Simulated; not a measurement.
## Calculated electrostatic potentials at the Sc nuclei for Sc2S3

Cell: a computed structure from the Materials Project (it need not be an observed phase).

Space group Pna2_1 (No. 33); a = 6.7486, b = 6.1963, c = 9.5593 Å.

```
site  Wyckoff  site symmetry       x       y       z
 Sc1       4a              1  0.6033  0.4550  0.5085
 Sc5       4a              1  0.5031  0.9963  0.2612
  S9       4a              1  0.8169  0.1719  0.6736
 S13       4a              1  0.8215  0.1743  0.3415
 S17       4a              1  0.5610  0.1608  0.0101
```

One atom of each set is listed.

The numbers come from a DFT calculation (PBE, plane waves and PAW, scalar-relativistic, 420 eV cutoff, Γ-centred 4×5×3 k-points, Fermi–Dirac smearing 0.02 eV).

The potential at a nucleus is that of all electrons and the other nuclei. A higher potential binds the core electrons more strongly, so differences between sites of one element are the initial-state part of core-level shifts.

(1) Rank the Sc sites by the potential at the nucleus, lowest first, and give each against the lowest.
A. Sc5: 6 S at 2.49–2.64 Å
B. Sc1: 6 S at 2.60–2.78 Å

Answers

(1) A (0.00 V), B (0.84 V).

Time and hardware: the run behind this (20 atoms in its input) took 1.7 min of wall time on one thread of Intel Xeon Platinum 8259CL (Skylake/Cascade Lake). Launch command: `dft run input.yaml --threads 1 --pin off --max-ram 2560MiB --backend cpu --events-out ev --progress --plain --runs-dir out`. The host was shared, so the time is rough. The program was a development build.
